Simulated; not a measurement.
A relaxation computed with an electronic-structure code, from input to last step.

```yaml
crystal:
  lattice:
    - [4.57947466, 0.0, 0.0]
    - [0.0, 4.57947466, 0.0]
    - [0.0, 0.0, 4.57947466]
  atoms:
    - { symbol: Co, position: [0.13683062, 0.13683062, 0.13683062] }
    - { symbol: Co, position: [0.36316938, 0.86316938, 0.63683062] }
    - { symbol: Co, position: [0.63683062, 0.36316938, 0.86316938] }
    - { symbol: Co, position: [0.86316938, 0.63683062, 0.36316938] }
    - { symbol: Ge, position: [0.83980821, 0.83980821, 0.83980821] }
    - { symbol: Ge, position: [0.66019179, 0.16019179, 0.33980821] }
    - { symbol: Ge, position: [0.33980821, 0.66019179, 0.16019179] }
    - { symbol: Ge, position: [0.16019179, 0.33980821, 0.66019179] }
basis:
  ecutwfc: 420
kpoints:
  mp_grid: { grid: [8, 8, 8] }
hamiltonian:
  xc: pbe
scf:
  occupations: { method: gaussian, width: 0.1 }
output:
  forces: true
  stress: true
  eigenvalues: true
relax:
  adjacent_minimum: "off"
  f_tol: 0.01
  max_steps: 40
```

```bash
dft run input.yaml --threads 2 --pin off --max-ram 5120MiB --backend cpu --events-out ev --progress --plain --runs-dir out
```

Level of theory: DFT PBE, scalar-relativistic, plane waves, PAW.

Of 4 frames 3 are shown, positions in Å and forces in eV/Å; the SCF threshold varies from step to step. Spin polarisation was left out; whether the Co atoms would carry moments isn't shown by this run.

```xyz
8
Lattice="4.5795 0.0000 0.0000 0.0000 4.5795 0.0000 0.0000 0.0000 4.5795" Properties=species:S:1:pos:R:3:forces:R:3 pbc="T T T" step=1 free_energy_over_end_meV_per_atom=0.47
Co    0.6266    0.6266    0.6266    0.0558    0.0558    0.0558
Co    1.6631    3.9529    2.9163   -0.0558   -0.0558    0.0558
Co    2.9163    1.6631    3.9529    0.0558   -0.0558   -0.0558
Co    3.9529    2.9163    1.6631   -0.0558    0.0558   -0.0558
Ge    3.8459    3.8459    3.8459    0.0206    0.0206    0.0206
Ge    3.0233    0.7336    1.5561   -0.0206   -0.0206    0.0206
Ge    1.5561    3.0233    0.7336    0.0206   -0.0206   -0.0206
Ge    0.7336    1.5561    3.0233   -0.0206    0.0206   -0.0206
8
Lattice="4.5795 0.0000 0.0000 0.0000 4.5795 0.0000 0.0000 0.0000 4.5795" Properties=species:S:1:pos:R:3:forces:R:3 pbc="T T T" step=2 free_energy_over_end_meV_per_atom=0.29
Co    0.6289    0.6289    0.6289    0.0438    0.0438    0.0438
Co    1.6609    3.9506    2.9186   -0.0438   -0.0438    0.0438
Co    2.9186    1.6609    3.9506    0.0438   -0.0438   -0.0438
Co    3.9506    2.9186    1.6609   -0.0438    0.0438   -0.0438
Ge    3.8466    3.8466    3.8466    0.0145    0.0145    0.0145
Ge    3.0226    0.7329    1.5568   -0.0145   -0.0145    0.0145
Ge    1.5568    3.0226    0.7329    0.0145   -0.0145   -0.0145
Ge    0.7329    1.5568    3.0226   -0.0145    0.0145   -0.0145
8
Lattice="4.5795 0.0000 0.0000 0.0000 4.5795 0.0000 0.0000 0.0000 4.5795" Properties=species:S:1:pos:R:3:forces:R:3 pbc="T T T" step=4 free_energy_over_end_meV_per_atom=0.00
Co    0.6374    0.6374    0.6374   -0.0022   -0.0022   -0.0022
Co    1.6524    3.9421    2.9271    0.0022    0.0022   -0.0022
Co    2.9271    1.6524    3.9421   -0.0022    0.0022    0.0022
Co    3.9421    2.9271    1.6524    0.0022   -0.0022    0.0022
Ge    3.8480    3.8480    3.8480    0.0072    0.0072    0.0072
Ge    3.0212    0.7315    1.5582   -0.0072   -0.0072    0.0072
Ge    1.5582    3.0212    0.7315    0.0072   -0.0072   -0.0072
Ge    0.7315    1.5582    3.0212   -0.0072    0.0072   -0.0072
```

The run took 71 s on 2 threads of Intel(R) Xeon(R) Platinum 8259CL CPU @ 2.50GHz (Skylake/Cascade Lake), with other jobs on the host, peak memory 0.61 GiB.